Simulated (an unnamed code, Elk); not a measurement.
# CuCl: Kohn–Sham core eigenvalues

```yaml
crystal:
  lattice:
    - [3.91000, 0.00000, 0.00000]
    - [-1.95500, 3.38616, 0.00000]
    - [0.00000, 0.00000, 6.42000]
  atoms:
    - { symbol: Cu, position: [0.33333, 0.66667, 0.00000] }
    - { symbol: Cu, position: [0.66667, 0.33333, 0.50000] }
    - { symbol: Cl, position: [0.33333, 0.66667, 0.38500] }
    - { symbol: Cl, position: [0.66667, 0.33333, 0.88500] }
```

Atoms are numbered in the order listed.

The cell is COD entry 9008865, as deposited and not checked against the literature; nothing was relaxed.

All numbers below come from DFT, PBE, all-electron APW+lo, Dirac cores, scalar-relativistic bands in Elk 11.2.3 with local patches.

Numerical set-up: a Γ-centred 9×9×5 k mesh, Fermi–Dirac smearing of 0.0816 eV, R·Kmax = 8 on the mean sphere radius, lmax = 10, no spin polarisation; local orbitals for empty d or f shells were added to the species files; the unnamed code's LAPW agrees with Elk's plain run of this crystal within 0.15 eV in the gap (where the two part, Elk's levels and gaps are left out).

Levels are Kohn–Sham eigenvalues in eV below the valence-band top. Cores are solved by the Dirac equation on point nuclei, without Breit or QED terms; the bands are scalar-relativistic. These are initial-state values: measured binding energies are usually larger (except deep s levels of the heaviest atoms), while splittings and shifts carry over better.

Cl3 (sphere radius 1.97 bohr, 14.96 e inside): 1s 2746.0, 2s 247.60, 2p1/2 187.67, 2p3/2 185.97

(1) List the core levels of Cu1.

(2) What are the spin–orbit splittings of the core shells of Cu1?

Shifts from these values (positive: deeper below the valence-band top) under changes of the run:

```
               change  Cu1 1s (eV)  Cu1 3s (eV)  Cl3 1s (eV)  Cl3 2p3/2 (eV)
volume scaled by 0.94        +0.15        +0.18        +0.14           +0.15
volume scaled by 0.98        +0.05        +0.06        +0.05           +0.05
volume scaled by 1.01        -0.02        -0.03        -0.02           -0.02
volume scaled by 1.04        -0.09        -0.10        -0.09           -0.10
volume scaled by 0.96        +0.10        +0.12        +0.09           +0.10
volume scaled by 0.99        +0.02        +0.03        +0.02           +0.02
volume scaled by 1.02        -0.04        -0.05        -0.05           -0.05
volume scaled by 1.06        -0.13        -0.15        -0.14           -0.14
```

## Answers

(1) 1s 8845.3, 2s 1058.44, 2p1/2 926.73, 2p3/2 906.23, 3s 110.92.

(2) 2p 20.5 eV.

Wall-clock times with 4 atoms in the input: unnamed code, 80 s, on one thread. The unnamed code was a development build.
